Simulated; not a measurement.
**How much do the gradients of As2O3 depend on the method?**

Cell: a COD entry, ions relaxed with PBE at fixed cell.

Space group Fd-3m:1 (No. 227); a = 11.0600 Å.

```
site  Wyckoff  site symmetry       x       y       z
  As      32e            .3m  0.8954  0.8954  0.3954
   O      48f           2.mm  0.1780  0.5000  0.0000
```

One atom of each set is listed; the run and its k-mesh use a cell of 20 atoms with edges of 7.82, 7.82, 7.82 Å.

First run. Computed with an electronic-structure code: DFT, PBE, plane waves and PAW, scalar-relativistic, 420 eV cutoff, Γ-centred 3×3×3 k-points, Fermi–Dirac smearing 0.02 eV.

```tsv
site	V_zz (10²¹ V/m²)	η
As	-25.8	0.00
O	11.64	0.83
```

Second run. The same atoms and settings, except that the functional is r2SCAN and the cutoff is 500 eV.

(1) What does the second run give?

Results:

(1) 

| site | V_zz | η | change of V_zz |
| --- | --- | --- | --- |
| As | -27.7 | 0.00 | -1.91 |
| O | 12.19 | 0.81 | +0.55 |

The largest change of V_zz is on As, from -25.8 to -27.7. In per cent, |V_zz| changes by +7 on As, +5 on O (all sites that start above 0.5).

The database positions were far from equilibrium, so the relaxed structure may not be the compound's real one.
For the second run: The largest force is 0.6 eV/Å, so the atoms aren't at the calculated equilibrium and relaxing them would move these values.

Time and hardware: of two timed runs behind this (inputs of 20 atoms), the shorter needed 32 s of wall time and the longer 82 s, on one thread of Arm Neoverse V1. Launch command: `dft run input.yaml --threads 1 --pin off --max-ram 2560MiB --backend cpu --events-out ev --progress --plain --runs-dir out`. The hosts were shared, and the program was a development build.
